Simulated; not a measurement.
Runs of the program on P. The cell holds a slab with vacuum, 4 atoms: a = 3.284 Å, b = 34.857 Å, c = 4.632 Å, α = 90.00°, β = 90.00°, γ = 90.00°.

```csv
task,level,cell,cutoff (eV),basis error allowed,gap on the mesh (eV),V0 of scaled cells (Å³/atom),B0 (GPa),largest force (eV/Å)
equation of state,PBEsol,as given,-,0.001 eV/atom,-,132.27,12,-
band structure,LDA,as given,224,0.002 eV/atom,(b),-,-,0.17
band structure,PBEsol,as given,224,0.002 eV/atom,0.89,-,-,0.27
single point,PBEsol,"atoms moved at random, drawn with an rms of 0.05 Å",260,0.001 eV/atom,1.03,-,-,0.73
band structure,r2SCAN,as given,223,0.002 eV/atom,1.11,-,-,(a)
equation of state,LDA,as given,-,0.002 eV/atom,-,129.85,12,-
equation of state,r2SCAN,as given,-,0.002 eV/atom,-,133.68,12,-
single point,PBEsol,as given,249,0.001 eV/atom,0.89,-,-,0.27
```

Alike in all rows: potentials or basis all-electron LAPW, scalar-relativistic; no spin polarisation; k mesh 8 × 1 × 6; smearing fermi-dirac 0.05 eV.

Problem. Fill in the values left out.

Solution. (a) 0.10; (b) 0.85.

Caveats: the cell was scaled at fixed shape and fractional positions, which overstates the stiffness of a crystal with free parameters, most of all of layers and chains (some runs).

A k mesh can miss the band edges.

Cost: 8 timed runs behind this (inputs of 4 atoms) took 25 s to 2.8 min of wall time each (median 60 s), on 2 threads of Intel Xeon 6975P-C (Granite Rapids) or Intel Xeon Platinum 8375C (Ice Lake). Among them: LDA band structure, 45 s; PBEsol equation of state, 2.8 min. Each time covers all that its run computed. The hosts were shared with other jobs. The program was a development build.
